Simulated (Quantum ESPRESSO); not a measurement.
**NiO2: equation of state with LDA**

Crystal: NiO2.

```
Ni O
1.0
     2.43770   -1.40705    0.00000
     2.43770    1.40705    0.00000
    -1.60732    0.00000    4.52531
Ni O
1 2
Direct
  0.00000 0.00000 0.00000
  0.26200 0.26200 0.76900
  0.73800 0.73800 0.23100
```

* Program: Quantum ESPRESSO 7.5
* Task: equation of state
* Functional: LDA
* Potentials or basis: GBRV 1.5 LDA
* Cutoff: 612 eV
* Density cutoff: 4898 eV
* k mesh: 9 × 9 × 5
* Occupations: fermi-dirac, width 0.05 eV
* Spin: collinear spin, ferromagnetic start
* Starting moments: [1.0, 0.0, 0.0] μB

The equilibrium volume is 9.14 Å³/atom (rough: see the caveat) and the bulk modulus at fixed shape and positions is 250 GPa (rough).

Energy against volume, from the lowest point:
```tsv
volume (Å³/atom)	energy (meV/atom)
9.727	0.00
9.934	19.66
10.141	43.79
10.348	71.80
10.555	103.25
10.762	137.69
10.969	174.74
```

All runs of the series together: 15 min on 2 threads of Arm Neoverse N1, with other jobs on the host.

Caveat: the minimum lies near or beyond the end of the volumes run; the cell was scaled at fixed shape and fractional positions, which overstates the stiffness of a crystal with free parameters, most of all of layers and chains.
